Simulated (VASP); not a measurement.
Set up this calculation in VASP 6.6.1, as an ASE script.

| Quantity | Value |
| --- | --- |
| Task | band structure |
| Functional | PBE |
| Dispersion | D3 |
| Potentials or basis | VASP PAW PBE potentials, release 64 (Hg, S) |
| Cutoff | 520 eV |
| k mesh | 8 × 8 × 8 |
| Occupations | fermi-dirac, width 0.1 eV |
| Spin | collinear spin, zero start |
| Starting moments | [0.0, 0.0] μB |
| Further INCAR settings | ALGO = Normal; EDIFF = 1.00e-06; ISYM = 0 |

The structure of HgS lies in HgS.xyz:

```xyz
2
Lattice="0.0000000000 2.9258500000 2.9258500000 2.9258500000 0.0000000000 2.9258500000 2.9258500000 2.9258500000 0.0000000000" Properties=species:S:1:pos:R:3 pbc="T T T"
Hg     0.0000000000      0.0000000000      0.0000000000
S      4.3887750000      4.3887750000      4.3887750000
```

Measurements of this composition are mostly on another form, of space group No. 152.

These files were run (other wordings do the same):

run.py

```python
from ase.calculators.vasp import Vasp
from ase.dft.bandgap import bandgap
from ase.io import read

atoms = read('HgS.xyz')
calc = Vasp(
    directory='calc',
    xc='pbe',
    pp='PBE',
    setups='materialsproject',
    prec='Accurate',
    encut=520,
    ediff=1e-06,
    ismear=-1,
    sigma=0.1,
    lreal=False,
    lasph=True,
    nelm=100,
    algo='Normal',
    isif=2,
    lwave=False,
    lcharg=True,
    ispin=2,
    lorbit=11,
    ivdw=11,
    kpts=[8, 8, 8],
    gamma=True,
    magmom=[0.0, 0.0],
)
atoms.calc = calc

print('energy (eV):', atoms.get_potential_energy())
print('free energy (eV):', atoms.get_potential_energy(force_consistent=True))
efermi = calc.get_fermi_level()
print('Fermi level (eV):', efermi)
path = atoms.cell.bandpath(npoints=60, eps=1e-4)
print('path:', path.path)
calc.set(kpts=path.kpts, reciprocal=True, icharg=11, isym=0, lcharg=False)
calc.calculate(atoms)
print('gap on the path (eV):', bandgap(calc, efermi=efermi)[0])
print('direct gap on the path (eV):', bandgap(calc, efermi=efermi, direct=True)[0])
```

Potentials or basis: VASP PAW PBE potentials, release 64 (Hg, S).

The run is started by

```bash
$ python run.py
```

Results of the run:

```yaml
Band_gap_along_the_path: none (metal or under the smearing width)
Net_moment: 0.00 μB per cell
Dispersion_energy_per_atom: -0.304 eV
```

Caveat: the log is that of the step along the path at fixed density, whose energy, stress, charges and moments have no meaning; spin-orbit coupling is left out, which moves the levels of the heavy elements.

Run time: 26 s on 1 thread of Intel(R) Xeon(R) 6975P-C (Granite Rapids), on a shared host, peak memory 0.24 GiB.
